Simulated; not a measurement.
**An elastic constant from a strain scan in NaCuO₂**

Computed with DFT PBE+U, scalar-relativistic, plane waves, PAW. Settings: plane waves to 420 eV, k-mesh 12×12×6 (Γ-centred), Gaussian smearing 0.05 eV. U_eff on d shells: Cu 4 eV. No spin polarisation. Energies are free energies at this smearing, counted from the undisturbed cell; pressure is positive in compression.

The starting cell (relaxed at this level; it needn't be the usual structure):

```xyz
4
Lattice="3.3186 -1.3907 -0.0836 3.3186 1.3907 -0.0836 -3.3988 0.0000 5.3721" Properties=species:S:1:pos:R:3 pbc="T T T"
Na    1.6192    0.0000    2.6024
Cu    0.0000    0.0000    0.0000
O     3.5439    0.0000    1.1304
O    -0.3055    0.0000    4.0744
```

The cell is strained by ε times the Voigt pattern (0, 0, 1, 0, 0, 0) (xx, yy, zz, yz, xz, xy; engineering shear) with fractional coordinates fixed. The cell holds 4 atoms in V0 = 48.80 Å³. The stress column is τ = (1/V0) dE/dε, got from the stress tensor σ (compression positive) at each point as −det(1 + εP) σ : P(1 + εP)⁻¹, with P the pattern as a tensor.

```csv
ε,ΔE (meV/atom),τ (GPa)
-0.0400,14.854,-10.025
-0.0300,8.233,-7.364
-0.0200,3.607,-4.808
-0.0100,0.893,-2.355
0.0000,0.000,0.000
0.0100,0.868,2.261
0.0200,3.409,4.431
0.0300,7.591,6.512
0.0400,?,?
```

**Question.** Which combination of elastic constants does this scan measure, and how large is it?

**Answer.** For small ε, τ = τ0 + Kε with K = pᵀCp, which for this pattern is C33 in the Cartesian frame shown. The parabola through τ at ε = -0.0100, 0 and 0.0100 has slope K = 231 GPa at zero. The energies per cell, E = NΔE, of the same two points give K = 2[E(ε₊)/ε₊ − E(ε₋)/ε₋]/[(ε₊ − ε₋)V0] = 231 GPa, in agreement. These are clamped-ion values.

**Question.** Predict the withheld row at ε = 0.0400 from the harmonic law, and compare.

**Answer.** ΔE = V0(τ0 ε + Kε²/2)/N = 14.060 meV/atom and τ = 9.23 GPa. The calculation gives 13.317 meV/atom and 8.51 GPa: the energy lies 5 % below the harmonic value, as bonds soften when stretched.

Forces appear on the atoms along this scan, and letting them relax would lower the energy and soften the response.

Cost: 9 runs of about 4.6 core-minutes in all, on Arm Neoverse V1 (shared hosts).